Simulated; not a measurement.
# NbRu: equation of state with LDA

The system is NbRu.

```
Ru Nb
1.0
     2.32893   -1.63712    0.00000
     2.32893    1.63712    0.00000
    -0.01449    0.00000    4.23709
Ru Nb
1 1
Direct
  0.50000 0.50000 0.50000
  0.00000 0.00000 0.00000
```

The cell comes from a database or a generator and needn't be the stable form of this composition.

| Property | Result |
| --- | --- |
| Program | unnamed code |
| Task | equation of state |
| Functional | LDA |
| Potentials or basis | all-electron LAPW, scalar-relativistic |
| Basis error allowed | 0.001 eV/atom |
| k mesh | 10 × 10 × 6 |
| Occupations | fermi-dirac, width 0.05 eV |
| Spin | no spin polarisation |

* Equilibrium volume: 15.15 Å³/atom (rough: see the caveat)
* Bulk modulus at fixed shape and positions: 263 GPa (rough)

Energy against volume, from the lowest point:
| volume (Å³/atom) | energy (meV/atom) |
| --- | --- |
| 15.186 | 0.00 |
| 15.509 | 6.70 |
| 15.832 | 23.37 |
| 16.155 | 48.93 |
| 16.478 | 82.42 |
| 16.801 | 122.97 |
| 17.124 | 169.80 |

All runs of the series together: 6.3 min on 1 thread of Arm Neoverse V1, with other jobs on the host.

Caveat: the minimum lies near or beyond the end of the volumes run; the cell was scaled at fixed shape and fractional positions, which overstates the stiffness of a crystal with free parameters, most of all of layers and chains.
